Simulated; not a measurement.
The calculation used DFT PBE, scalar-relativistic, plane waves, PAW. Settings: cutoff 420 eV, Γ-centred meshes spaced at most about 0.3 Å⁻¹, and about 0.25 Å⁻¹ or finer for metals (2π included), Gaussian smearing. Spin is collinear in cells that carry moments; the others ran without spin or lost their moments.

These are static total energies at zero pressure.

**Question.** Order these relaxed structures of RuF₄ by energy, lowest first, with the energy over the lowest of them.
1.
(no moments)
Space group P4/mmm (No. 123). a = 5.683 Å, b = 5.683 Å, c = 2.638 Å, α = 90.00°, β = 90.00°, γ = 90.00°
```
atom  site  symmetry       x       y       z
  Ru    1a     4/mmm  0.0000  0.0000  0.0000
   F    4k      m.2m  0.1980  0.1980  0.5000
```

2.
(parallel moments up to 1.0 μB)
Space group Cmmm (No. 65). a = 6.724 Å, b = 8.029 Å, c = 3.152 Å, α = 90.00°, β = 90.00°, γ = 90.00°
| atom | site | symmetry | x | y | z |
| --- | --- | --- | --- | --- | --- |
| Ru | 2a | mmm | 0.0000 | 0.0000 | 0.0000 |
| F | 4h | 2mm | 0.8126 | 0.0000 | 0.5000 |
| F | 4i | m2m | 0.5000 | 0.7304 | 0.0000 |

3.
(parallel moments up to 1.7 μB)
Space group Im-3m (No. 229). a = 4.822 Å, b = 4.822 Å, c = 4.822 Å, α = 90.00°, β = 90.00°, γ = 90.00°
| atom | site | symmetry | x | y | z |
| --- | --- | --- | --- | --- | --- |
| Ru | 2a | m-3m | 0.0000 | 0.0000 | 0.0000 |
| F | 8c | .-3m | 0.2500 | 0.2500 | 0.7500 |

**Answer.** 2 (0 meV/atom), 1 (358 meV/atom), 3 (474 meV/atom). Counting F atoms around Ru (those within 1.25 times the shortest such distance or 1.15 times the sum of covalent radii; a plus sign parts nearer from farther groups): cell 2 has Ru 2+4; cell 1 has Ru 8; cell 3 has Ru 8. All come from invented guesses. Shaken at random and relaxed again, cell 2 came back. The lowest form computed isn't among them: it has space group P2_1/c (No. 14), 15.4 Å³/atom, is reached from a Materials Project cell and lies 24 meV/atom below the best shown.

No dispersion correction is applied, so the spacing and binding between layers, chains or molecules are poorly described (Cmmm, P4/mmm), and this can change margins and order among such cells. A magnetic state wasn't ruled out in cells without spin, among them P4/mmm. The magnetic state reached may not be the lowest. Cells without such a test can be saddle points. Some types were kept out of the candidates beforehand, so the set may lack a known form.
